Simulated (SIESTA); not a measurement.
# Na3P (P6_3/mmc) in SIESTA: notebook, part 2 of 2

SIESTA 5.4.2.

### Step 3. Band structure, PBEsol

The input, Na3P.fdf:

```
SystemName                      Na3P
SystemLabel                     Na3P
NumberOfSpecies                 2
NumberOfAtoms                   8
%block ChemicalSpeciesLabel
  1  15 P
  2  11 Na
%endblock ChemicalSpeciesLabel

LatticeConstant                 1.0 Ang
%block LatticeVectors
     4.9800000000     0.0000000000     0.0000000000
    -2.4900000000     4.3128065108     0.0000000000
     0.0000000000     0.0000000000     8.7970000000
%endblock LatticeVectors
AtomicCoordinatesFormat         Fractional
%block AtomicCoordinatesAndAtomicSpecies
     0.6666666667     0.3333333333     0.7500000000  1  P
     0.3333333333     0.6666666667     0.2500000000  1  P
     0.6666666667     0.3333333333     0.4170000000  2  Na
     0.3333333333     0.6666666667     0.9170000000  2  Na
     0.6666666667     0.3333333333     0.0830000000  2  Na
     0.3333333333     0.6666666667     0.5830000000  2  Na
     0.0000000000     0.0000000000     0.7500000000  2  Na
     0.0000000000     0.0000000000     0.2500000000  2  Na
%endblock AtomicCoordinatesAndAtomicSpecies

%block kgrid.MonkhorstPack
    6   0   0  0.0
    0   6   0  0.0
    0   0   3  0.0
%endblock kgrid.MonkhorstPack
XC.Functional                   GGA
XC.Authors                      PBEsol
PAO.BasisSize                   DZP
PAO.EnergyShift                 0.003 Ry
Mesh.Cutoff                     800 Ry
OccupationFunction              FD
ElectronicTemperature           0.05 eV
MaxSCFIterations                120
SCF.MustConverge                false
SCF.Mixer.Method                Pulay
SCF.Mixer.Weight                0.25
SCF.Mixer.History               8
SCF.DM.Tolerance                5.0e-05
SCF.H.Tolerance                 1.0e-03 eV
WriteForces                     true
Charge.Mulliken                 end
BandLinesScale                  ReciprocalLatticeVectors
%block BandLines
    1    0.000000   0.000000   0.000000  \Gamma
   12    0.500000   0.000000   0.000000  M
    7    0.333333   0.333333   0.000000  K
   13    0.000000   0.000000   0.000000  \Gamma
    6    0.000000   0.000000   0.500000  A
   12    0.500000   0.000000   0.500000  L
    7    0.333333   0.333333   0.500000  H
   13    0.000000   0.000000   0.500000  A
    1    0.500000   0.000000   0.500000  L
    6    0.500000   0.000000   0.000000  M
    1    0.333333   0.333333   0.000000  K
    6    0.333333   0.333333   0.500000  H
%endblock BandLines
%block PAO.Basis
  Na 4
  n=2 0 2
    2.925 0.000
  n=3 0 2
    9.500 0.000
  n=2 1 2
    3.442 0.000
  n=3 1 1
    9.500
%endblock PAO.Basis
```

Potentials or basis: PseudoDojo 0.4 standard (PBEsol files), DZP (energy shift 0.003 Ry; two zetas on semicore shells).

Launch:

```console
siesta < Na3P.fdf > Na3P.out 2>&1
```

Na3P.out:

```text
Version         : 5.4.2

[... 6 lines left out ...]
 NOTE: Please see the manual for full details and compatibility measures.

reinit: Reading from standard input
reinit: Dumping input in INPUT_TMP.93188
************************** Dump of input data file ****************************
SystemName                      Na3P
SystemLabel                     Na3P
NumberOfSpecies                 2
NumberOfAtoms                   8
%block ChemicalSpeciesLabel
  1  15 P
  2  11 Na
%endblock ChemicalSpeciesLabel
LatticeConstant                 1.0 Ang
%block LatticeVectors
     4.9800000000     0.0000000000     0.0000000000
    -2.4900000000     4.3128065108     0.0000000000
     0.0000000000     0.0000000000     8.7970000000
%endblock LatticeVectors
AtomicCoordinatesFormat         Fractional
%block AtomicCoordinatesAndAtomicSpecies
     0.6666666667     0.3333333333     0.7500000000  1  P
     0.3333333333     0.6666666667     0.2500000000  1  P
     0.6666666667     0.3333333333     0.4170000000  2  Na
     0.3333333333     0.6666666667     0.9170000000  2  Na
     0.6666666667     0.3333333333     0.0830000000  2  Na
     0.3333333333     0.6666666667     0.5830000000  2  Na
     0.0000000000     0.0000000000     0.7500000000  2  Na
     0.0000000000     0.0000000000     0.2500000000  2  Na
%endblock AtomicCoordinatesAndAtomicSpecies
%block kgrid.MonkhorstPack
    6   0   0  0.0
    0   6   0  0.0
    0   0   3  0.0
%endblock kgrid.MonkhorstPack
XC.Functional                   GGA
XC.Authors                      PBEsol
PAO.BasisSize                   DZP
PAO.EnergyShift                 0.003 Ry
Mesh.Cutoff                     800 Ry
OccupationFunction              FD
ElectronicTemperature           0.05 eV
MaxSCFIterations                120
SCF.MustConverge                false
SCF.Mixer.Method                Pulay
SCF.Mixer.Weight                0.25
SCF.Mixer.History               8
SCF.DM.Tolerance                5.0e-05
[... 681 lines left out ...]

siesta: Stress tensor (static) (eV/Ang**3):
siesta:     0.004144    0.000012    0.000000
siesta:     0.000012    0.004158   -0.000000
siesta:     0.000000   -0.000000   -0.000678

siesta: Cell volume =        188.939999 Ang**3

siesta: Pressure (static):
siesta:                Solid            Molecule  Units
siesta:          -0.00002768         -0.00004368  Ry/Bohr**3
siesta:          -0.00254137         -0.00401080  eV/Ang**3
siesta:          -4.07171920         -6.42600926  kBar

Basis Enthalpy Calculation:
    Basis Pressure for species 1(P) :      0.2000000 GPa
    Basis Pressure for species 2(Na) :      0.2000000 GPa

    Orbital volume contribution        =          11.509433 eV
    (Free)E + p_basis*V_orbitals       =       -7816.747087 eV
    (Free)Eharris+ p_basis*V_orbitals  =       -7816.747087 eV

mulliken: Atomic and Orbital Populations:

Species: P
Atom  Qatom  Qorb
               3s      3s      3py     3pz     3px     3py     3pz     3px
               3Pdxy   3Pdyz   3Pdz2   3Pdxz   3Pdx2-y2
   1  6.038   1.684   0.022   1.772   1.706   1.772  -0.326  -0.287  -0.326
              0.005   0.003   0.005   0.003   0.005
   2  6.038   1.684   0.022   1.772   1.706   1.772  -0.326  -0.287  -0.326
              0.005   0.003   0.005   0.003   0.005

Species: Na
Atom  Qatom  Qorb
               2s      2s      3s      3s      2py     2pz     2px     2py
               2pz     2px     3py     3pz     3px
   3  8.604   1.969   0.035   0.066   0.096   1.979   1.979   1.979   0.038
              0.040   0.038   0.121   0.141   0.121
   4  8.604   1.969   0.035   0.066   0.096   1.979   1.979   1.979   0.038
              0.040   0.038   0.121   0.141   0.121
   5  8.604   1.969   0.035   0.066   0.096   1.979   1.979   1.979   0.038
              0.040   0.038   0.121   0.141   0.121
   6  8.604   1.969   0.035   0.066   0.096   1.979   1.979   1.979   0.038
              0.040   0.038   0.121   0.141   0.121
   7  8.753   1.966   0.034   0.261   0.052   1.980   1.993   1.980   0.040
              0.027   0.040   0.147   0.086   0.147
   8  8.753   1.966   0.034   0.261   0.052   1.980   1.993   1.980   0.040
              0.027   0.040   0.147   0.086   0.147

mulliken: Qtot =       64.000

Mulliken Atomic Populations:
Atom #   charge [q] valence [e]  Species
     1    -1.038191    6.038191  P
     2    -1.038191    6.038191  P
     3     0.395525    8.604475  Na
     4     0.395525    8.604475  Na
     5     0.395525    8.604475  Na
     6     0.395525    8.604475  Na
     7     0.247142    8.752858  Na
     8     0.247142    8.752858  Na
 Total     0.000000

Job completed
```

Run time: 2.3 min. Hardware: 1 thread of Arm Neoverse V1, shared host; peak memory 0.72 GiB.

What came out:

* Free energy: -7828.2565 eV
* Pressure: -0.4 GPa
* Largest force: 0.142 eV/Å
* Band gap on the k mesh: 0.42 eV, direct
* Band gap along the path: 0.42 eV, direct

Forces on the atoms (eV/Å):
```
P    0.000  0.000  0.000
P    0.000  0.000  0.000
Na   0.000  0.000  0.142
Na   0.000  0.000  0.142
Na   0.000  0.000 -0.142
Na   0.000  0.000 -0.142
Na   0.000  0.000  0.000
Na   0.000  0.000  0.000
```

Stress tensor (GPa, compression positive):
```
-0.66  0.00  0.00
 0.00 -0.67  0.00
 0.00  0.00  0.11
```

Levels at the corners of the path, in eV from the valence-band top:
```tsv
point	band 28	band 29	band 30	band 31	band 32	band 33	band 34	band 35	band 36	band 37
Γ	-0.16	-0.14	-0.14	0.00	0.00	0.42	2.44	4.20	4.66	4.66
M	-1.74	-1.14	-0.62	-0.61	-0.25	2.07	2.39	2.75	4.43	4.45
K	-1.49	-1.49	-1.04	-0.78	-0.78	1.72	3.62	4.27	4.27	4.42
Γ	-0.16	-0.14	-0.14	0.00	0.00	0.42	2.44	4.20	4.66	4.66
A	-1.56	-0.07	-0.07	-0.07	-0.07	1.89	1.89	4.17	4.17	4.76
L	-2.08	-0.58	-0.58	-0.44	-0.44	1.80	1.80	3.78	3.78	4.82
H	-1.70	-1.45	-1.45	-0.39	-0.39	2.68	2.68	3.11	3.11	5.02
A	-1.56	-0.07	-0.07	-0.07	-0.07	1.89	1.89	4.17	4.17	4.76
L	-2.08	-0.58	-0.58	-0.44	-0.44	1.80	1.80	3.78	3.78	4.82
M	-1.74	-1.14	-0.62	-0.61	-0.25	2.07	2.39	2.75	4.43	4.45
K	-1.49	-1.49	-1.04	-0.78	-0.78	1.72	3.62	4.27	4.27	4.42
H	-1.70	-1.45	-1.45	-0.39	-0.39	2.68	2.68	3.11	3.11	5.02
```

Caveat: the basis of atomic orbitals isn't converged, which shifts pressures, moduli and gaps.
